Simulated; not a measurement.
Calculated gradients around a point defect for SnS2 with nitrogen replacing Sn

Defect: nitrogen replacing Sn, cell charge +1, 54 atoms; a supercell of SnS2 (space group P6_3mc) built from a Materials Project structure (computed, not necessarily an observed phase), with the ions relaxed around the defect (PBE).

```cif
data_Sn17S36N
_symmetry_space_group_name_H-M 'P3m1'
_symmetry_Int_Tables_number 156
_cell_length_a 11.0275
_cell_length_b 11.0275
_cell_length_c 12.3389
_cell_angle_alpha 90.000
_cell_angle_beta 90.000
_cell_angle_gamma 120.000
loop_
_atom_site_label
_atom_site_type_symbol
_atom_site_symmetry_multiplicity
_atom_site_Wyckoff_symbol
_atom_site_fract_x
_atom_site_fract_y
_atom_site_fract_z
N N 1 a 0.0000 0.0000 0.7527
Sn2 Sn 6 e 0.9870 0.3277 0.6146
Sn6 Sn 1 b 0.3333 0.6667 0.6345
Sn8 Sn 1 c 0.6667 0.3333 0.6196
Sn10 Sn 3 d 0.1111 0.8889 0.1208
Sn12 Sn 3 d 0.1105 0.5553 0.1194
Sn14 Sn 3 d 0.4453 0.2226 0.1221
S19 S 3 d 0.0885 0.9115 0.7619
S21 S 3 d 0.1029 0.5514 0.7423
S23 S 3 d 0.4496 0.2248 0.7436
S28 S 1 a 0.0000 0.0000 0.2404
S29 S 6 e 0.0006 0.3339 0.2406
S33 S 1 b 0.3333 0.6667 0.2391
S35 S 1 c 0.6667 0.3333 0.2423
S37 S 3 d 0.8887 0.7773 0.0010
S39 S 3 d 0.8878 0.4439 0.0008
S40 S 3 d 0.2219 0.7781 0.9992
S46 S 3 d 0.8908 0.7816 0.5106
S48 S 3 d 0.8867 0.4434 0.4958
S49 S 3 d 0.2201 0.7799 0.5128
```

One atom of each set is listed.

All values are calculated (DFT, PBE, plane waves and PAW, scalar-relativistic, 420 eV cutoff, Γ-centred 2×2×2 k-points, Fermi–Dirac smearing 0.01 eV, cell charge +1), not measured.

V_zz is the principal component of the electric field gradient with the largest magnitude, η = (V_xx − V_yy)/V_zz and C_Q = eQV_zz/h.

Moments used: Q(14N) = 20.44 mb; Q(33S) = -69.40 mb. A dash for C_Q marks nuclei without such a moment.

Q: What gradients do the nuclei at and around the defect feel?

A: The run is not spin-polarised.

```tsv
site	atoms alike	distance (Å)	to the next image (Å)	V_zz (10²¹ V/m²)	η	C_Q (MHz)
N	1	0.00	11.03	-4.60	0.00	-2.28
S19	3	1.70	9.60	27.6	0.65	-46.3
S46	3	3.64	9.58	-15.65	0.37	26.3
S37	3	3.73	9.52	-3.53	0.07	5.93
Sn2	6	4.06	7.54	9.76	0.71	–
S23	3	4.30	7.62	-3.83	0.41	6.43
Sn12	3	7.21	7.21	0.82	0.47	–
S35	1	8.78	8.78	-4.35	0.00	7.30
```

The nearest sites are listed, then the nearest (where missing) and the farthest of each element: 8 of 20 sites, with |V_zz| up to 7.06 on the others.

In the pure host the sites of S and Sn aren't cubic and carry a gradient already, which isn't given here, so their values aren't the defect's effect alone.

The impurity has 3 S at 1.70 Å. It stands 1.6 Å off the host's site.

The defect repeats with the cell of 54 atoms, so it feels its images. Sn12 and S35 lie about as near to a second image as to the first, so V_zz and η there (zeros too) aren't those beside a lone defect. The relaxation keeps the site symmetry 3m of the start, so the impurity can move only along its axis; a start off the site could end lower. A uniform background compensates the cell's charge. Without spin–orbit coupling (the program notes it for Sn) the gradients can shift by some per cent, and by up to a factor of two as the program warns. With a gap of 0.4 eV on this mesh, small gradients can still move by 0.1 × 10²¹ V/m² or more as the k-mesh gets denser.

The relaxation (16 steps) took 4.2 min of wall time (16 min of CPU time) and 7.1 GiB at its peak, on 4 threads of Intel Xeon 6975P-C (Granite Rapids) (x86_64; 16 cores open to the job, memory cap 8.0 GiB, no GPU), a shared host with a load of 0.2 a core.
